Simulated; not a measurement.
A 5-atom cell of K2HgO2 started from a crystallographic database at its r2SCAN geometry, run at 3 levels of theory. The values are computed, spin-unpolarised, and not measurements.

The LDA input:
```yaml
crystal:
  lattice:
    - [-1.949634363, 1.949634363, 6.9776035693]
    - [1.949634363, -1.949634363, 6.9776035693]
    - [1.949634363, 1.949634363, -6.9776035693]
  atoms:
    - { symbol: K, position: [0.3301506794, 0.3301506794, 0.0] }
    - { symbol: K, position: [0.6698493206, 0.6698493206, 0.0] }
    - { symbol: Hg, position: [0.0, 0.0, 0.0] }
    - { symbol: O, position: [0.1410412644, 0.1410412644, 0.0] }
    - { symbol: O, position: [0.8589587356, 0.8589587356, 0.0] }
kpoints:
  mp_grid: { grid: [10, 10, 10] }
  band_path:
    path:
      - [0.0, 0.0, 0.0]
      - [0.0, 0.0, 0.5]
      - [0.25, 0.25, 0.25]
      - [0.0, 0.5, 0.0]
      - [0.5, 0.5, -0.5]
      - [0.2695179305, 0.7304820695, -0.2695179305]
      - [-0.2695179305, 0.2695179305, 0.2695179305]
      - [-0.039035861, 0.039035861, 0.5]
      - [0.5, 0.5, -0.039035861]
      - [0.239583, -0.242188, 0.242188]
    npoints: 1
hamiltonian:
  xc: lda
scf:
  occupations: { method: fixed }
  n_extra_bands: 5
output:
  forces: true
  stress: true
  eigenvalues: true
```

Main results, then, where recorded, the levels near the gap in eV from the Fermi energy (columns number the bands from 0), one row a point of the path (Γ, X, P, N, M, S, S₀, R, G, (0.240, -0.242, 0.242)):
```
Crystal: 5 atoms, lattice volume = 106.090 Å³
Symmetry: 16 space group operations
Space group: I4/mmm (ITA 139)
```
```
Basis set: ecut = 420 eV, 2099 PW (Γ), FFT grids on a1+a3, a2+a3, a3
Bands: 30, of which v1, the nominal top of the filled ones, is band 25 counted from 1 (24 counted from 0)
k-points: 102 of 1000
Free energy (F): -17626.005266 eV
Fermi energy:    5.368099 eV
--- Forces (eV/Å), atoms counted from 1 ---
  atom   1  K       0.00000      0.00000    -0.04107
  atom   2  K       0.00000      0.00000      0.04107
  atom   3  Hg      0.00000      0.00000      0.00000
  atom   4  O       0.00000      0.00000    -0.28501
  atom   5  O       0.00000      0.00000      0.28501
--- Stress (GPa, compression-positive) ---
       -2.369385       0.000000       0.000000
        0.000000      -2.369385       0.000000
        0.000000       0.000000      -4.842471
  P = ⅓ Tr σ = -3.1937 GPa (-31.937 kbar)
```
```tsv
band_20	band_21	band_22	band_23	band_24	band_25	band_26	band_27
-2.082	-0.884	-0.884	0.000	0.000	2.166	5.549	5.897
-1.950	-1.423	-1.363	-0.260	-0.244	3.174	3.537	4.734
-1.952	-1.393	-1.393	-0.253	-0.253	3.345	3.345	4.814
-2.159	-1.819	-1.127	-0.729	-0.293	2.140	3.891	6.587
-2.071	-0.832	-0.832	-0.023	-0.023	3.219	4.142	5.523
-2.020	-1.917	-1.119	-0.713	-0.292	2.184	3.940	6.552
-2.020	-1.917	-1.119	-0.713	-0.292	2.184	3.940	6.552
-1.952	-1.418	-1.355	-0.277	-0.243	3.208	3.490	4.758
-1.952	-1.418	-1.355	-0.277	-0.243	3.208	3.490	4.758
-2.016	-1.972	-1.128	-0.715	-0.291	2.121	3.910	6.597
```

With LDA the valence top lies at Γ and the conduction bottom at k = (0.240, -0.242, 0.242), 2.12 eV higher; the smallest vertical gap, at Γ, is 2.17 eV.

HSE06. Against the first input these blocks differ (the band path and keys that only write files left aside):
```yaml
kpoints:
  mp_grid: { grid: [6, 6, 6] }
hamiltonian:
  xc: hse06
```

```
Basis set: ecut = 420 eV, 2099 PW (Γ), FFT grids on a1+a3, a2+a3, a3
Bands: 30, of which v1, the nominal top of the filled ones, is band 25 counted from 1 (24 counted from 0)
k-points: 30 of 216
Exchange kernel: α = 0.2500, screened, ω = 0.2079 Å⁻¹, Wigner–Seitz truncation, v(0) = 1046.7813 eV·Å³, q-mesh 6×6×6
hybrid outer 1: dexx = +1.743e-2 eV, tail = 4.28e-5 eV
hybrid outer 2: dexx = +5.768e-7 eV, tail = 2.54e-8 eV, Δε = 1.82e-3 eV, ΔF = 1.06e-2 eV/Å
hybrid outer 3: dexx = +4.866e-10 eV, tail = 2.27e-10 eV, Δε = 1.63e-4 eV, ΔF = 1.02e-4 eV/Å
Free energy (F): -18028.583619 eV
Fermi energy:    4.714827 eV
--- Forces (eV/Å), atoms counted from 1 ---
  atom   1  K       0.00000      0.00000    -0.04235
  atom   2  K       0.00000      0.00000      0.04235
  atom   3  Hg      0.00000      0.00000      0.00000
  atom   4  O       0.00000      0.00000    -0.29823
  atom   5  O       0.00000      0.00000      0.29823
--- Stress (GPa, compression-positive) ---
        0.864845       0.000000       0.000000
        0.000000       0.864845       0.000000
        0.000000       0.000000      -0.558708
  P = ⅓ Tr σ = 0.3903 GPa (3.903 kbar)
```
```tsv
band_20	band_21	band_22	band_23	band_24	band_25	band_26	band_27
-1.715	-0.916	-0.916	0.000	0.000	3.769	7.444	7.685
-1.569	-1.437	-1.384	-0.269	-0.259	4.603	4.932	6.668
-1.570	-1.411	-1.411	-0.264	-0.264	4.759	4.759	6.828
-2.016	-1.574	-1.159	-0.715	-0.290	3.436	5.701	8.578
-1.691	-0.867	-0.867	-0.023	-0.023	4.877	5.917	7.395
-1.900	-1.654	-1.151	-0.695	-0.288	3.484	5.756	8.516
-1.900	-1.654	-1.151	-0.695	-0.288	3.484	5.756	8.516
-1.571	-1.428	-1.378	-0.285	-0.257	4.640	4.889	6.685
-1.571	-1.428	-1.378	-0.285	-0.257	4.640	4.889	6.685
-1.950	-1.650	-1.160	-0.699	-0.288	3.420	5.715	8.581
```

With HSE06 the valence top lies at Γ and the conduction bottom at k = (0.240, -0.242, 0.242), 3.42 eV higher; the smallest vertical gap, at k = (0.240, -0.242, 0.242), is 3.71 eV. With the atoms held, the mean pressure is +0.4 GPa (compression positive). (The program warns that its thresholds are loose for a hybrid's stress.)

Question: Another run on the same cell gave
```
Basis set: ecut = 420 eV, 2099 PW (Γ), FFT grids on a1−a2, a2, a1+a3
Bands: 30, of which v1, the nominal top of the filled ones, is band 25 counted from 1 (24 counted from 0)
k-points: 30 of 216
hybrid outer 1: dexx = +2.432e-2 eV, tail = 5.36e-5 eV
hybrid outer 2: dexx = +1.039e-6 eV, tail = 3.35e-8 eV, Δε = 2.05e-3 eV, ΔF = 1.00e-2 eV/Å
hybrid outer 3: dexx = +9.362e-10 eV, tail = 5.85e-10 eV, Δε = 2.47e-4 eV, ΔF = 3.13e-5 eV/Å
Free energy (F): -18026.309376 eV
Fermi energy:    4.311670 eV
--- Forces (eV/Å), atoms counted from 1 ---
  atom   1  K       0.00000      0.00000    -0.04641
  atom   2  K       0.00000      0.00000      0.04641
  atom   3  Hg      0.00000      0.00000      0.00000
  atom   4  O       0.00000      0.00000    -0.30014
  atom   5  O       0.00000      0.00000      0.30014
--- Stress (GPa, compression-positive) ---
        0.787082       0.000000       0.000000
        0.000000       0.787082       0.000000
        0.000000       0.000000      -0.640035
  P = ⅓ Tr σ = 0.3114 GPa (3.114 kbar)
```
```tsv
band_20	band_21	band_22	band_23	band_24	band_25	band_26	band_27
-1.701	-0.918	-0.918	0.000	0.000	4.513	8.207	8.435
-1.560	-1.452	-1.400	-0.274	-0.261	5.344	5.675	7.441
-1.561	-1.426	-1.426	-0.267	-0.267	5.501	5.501	7.611
-2.037	-1.567	-1.169	-0.723	-0.296	4.168	6.471	9.353
-1.683	-0.871	-0.871	-0.021	-0.021	5.641	6.664	8.157
-1.922	-1.645	-1.160	-0.702	-0.294	4.217	6.527	9.289
-1.922	-1.645	-1.160	-0.702	-0.294	4.217	6.527	9.289
-1.562	-1.442	-1.393	-0.290	-0.259	5.381	5.633	7.458
-1.562	-1.442	-1.393	-0.290	-0.259	5.381	5.633	7.458
-1.974	-1.641	-1.170	-0.707	-0.294	4.152	6.485	9.357
```
Which level of theory and mesh gave it?

Answer: It is PBE0, judged by the exchange loop and the size of the gap (a near hybrid could fit too), on 6×6×6; the blocks that differ from the first input, but for the band path:
```yaml
kpoints:
  mp_grid: { grid: [6, 6, 6] }
hamiltonian:
  xc: pbe0
```
The PBE0 gap is indirect, 4.15 eV (Γ to k = (0.240, -0.242, 0.242)), below the direct gap of 4.45 eV at k = (0.240, -0.242, 0.242). The mean pressure at these positions is +0.3 GPa, compression counted positive. (The program warns that its thresholds are loose for a hybrid's stress.)

The hybrids run on coarser meshes, which limits their stresses and small splittings of levels.

Totals of different functionals can't be compared.

Spin-orbit coupling is left out; in compounds of Pb, Bi, Tl or Hg it can lower a gap by up to about 1 eV, split its edges or invert the bands.

Wall time of the runs with 5 atoms in the input, where recorded: LDA single point, 9.8 s; PBE band structure, 11 s; PBE relaxation, 31 s; r2SCAN relaxation, 87 s. They ran on 2 threads (processor not recorded). Launch command: `dft run input.yaml --threads 2 --pin off --max-ram 29491MiB --backend cpu --events-out ev --progress --plain --runs-dir out`. This isn't a like-for-like benchmark. The program was a development build.
